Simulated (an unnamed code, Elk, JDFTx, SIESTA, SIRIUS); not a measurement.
**One calculation of KF, 5 ways**

```
CELL_PARAMETERS angstrom
0.00000 2.67185 2.67185
2.67185 0.00000 2.67185
2.67185 2.67185 0.00000
ATOMIC_POSITIONS crystal
K 0.00000 0.00000 0.00000
F 0.50000 0.50000 0.50000
```

Alike in all runs: task equation of state; functional PBEsol; k mesh 9 × 9 × 9; occupations fermi-dirac, width 0.05 eV; no spin polarisation; no spin-orbit coupling.

| program and potentials | plane-wave cutoff (eV) | notes | equilibrium volume (Å³/atom) | bulk modulus (GPa) |
| --- | --- | --- | --- | --- |
| SIESTA, files PseudoDojo sr-pbesol-0.4.1-standard, DZP (energy shift 0.003 Ry; two zetas on semicore shells; d shell added on K) | - | atomic basis | 18.39 | 38.9 |
| SIRIUS, all-electron FP-LAPW, apw+lo standard | - | - | 18.66 | 33.4 |
| Elk, all-electron APW+lo, large basis | - | - | 18.68 | 33.1 |
| JDFTx, PseudoDojo-SR-PBEsol-0.4.1-standard with smoothed tails | 1143 | - | 18.63 | 33.3 |
| unnamed code, all-electron LAPW, scalar-relativistic | - | - | 18.68 | 33.2 |

The equilibrium volume spans 18.39 (SIESTA, files PseudoDojo sr-pbesol-0.4.1-standard, DZP (energy shift 0.003 Ry; two zetas on semicore shells; d shell added on K)) to 18.68 Å³/atom (Elk, all-electron APW+lo, large basis), with all-electron results at 18.66 to 18.68. The bulk modulus spans 33.1 (Elk, all-electron APW+lo, large basis) to 38.9 GPa (SIESTA, files PseudoDojo sr-pbesol-0.4.1-standard, DZP (energy shift 0.003 Ry; two zetas on semicore shells; d shell added on K)), with all-electron results at 33.1 to 33.4. The bulk modulus of SIESTA, files PseudoDojo sr-pbesol-0.4.1-standard, DZP (energy shift 0.003 Ry; two zetas on semicore shells; d shell added on K) lies far from the others; the cause wasn't traced. Rows in atomic bases carry the error of their basis and grid, which can be large.

Differences between rows come from potentials, basis sets and numerical settings, since the functional is the same but for its coding. Runs on potential files found faulty are left out.

Wall times with 2 atoms in the input: PBEsol equation of state in the unnamed code, 39 s on one thread. Each time covers all that its run computed. The hosts were shared with other jobs. The unnamed code was a development build.
